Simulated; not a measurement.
System: Nb₃Pb, a cell derived from the structure in space group 223 by a strain and random displacements, 8 atoms in the cell.

All numbers below come from an electronic-structure code, PBE, all-electron LAPW, scalar-relativistic with a first-order correction to Dirac's equation for the inner shells, point nucleus.

k-mesh 2×2×2 Γ-centred; Fermi–Dirac smearing of 0.15 eV; no spin polarisation; no spin–orbit coupling.

```yaml
crystal:
  lattice:
    - [5.37341, 0.03295, -0.03624]
    - [0.03295, 5.29482, -0.09243]
    - [-0.03624, -0.09243, 5.21939]
  atoms:
    - { symbol: Nb, position: [0.45014, 0.81507, 0.98679] }
    - { symbol: Nb, position: [0.73022, 0.57491, 0.48685] }
    - { symbol: Nb, position: [0.96166, 0.81092, 0.97780] }
    - { symbol: Nb, position: [0.70296, 0.04701, 0.49053] }
    - { symbol: Nb, position: [0.20383, 0.32740, 0.24494] }
    - { symbol: Nb, position: [0.19691, 0.31373, 0.74948] }
    - { symbol: Pb, position: [0.20676, 0.80041, 0.50071] }
    - { symbol: Pb, position: [0.69798, 0.30183, 0.98020] }
```
Lattice in Å, positions in fractions of it.

Q: What pressure does the calculation give?

A: The pressure is 10.43 GPa, so at these settings the cell is compressed and would expand.

Q: Which atom feels the largest force? Give all forces.

A: Pb7, 1.800 eV/Å.

```csv
atom,Fx (eV/Å),Fy (eV/Å),Fz (eV/Å)
Nb1,0.515,-0.044,1.029
Nb2,-0.103,-0.767,-0.003
Nb3,-0.522,-0.390,0.613
Nb4,-0.806,0.675,-0.466
Nb5,0.447,-0.643,-0.392
Nb6,-0.354,-0.817,-0.356
Pb7,0.642,1.305,-1.060
Pb8,0.180,0.680,0.635
```

The k-mesh is coarse, so these values belong to this mesh and can lie far from the converged ones. Spin–orbit coupling is left out, which matters for 6p elements such as Tl, Pb and Bi.
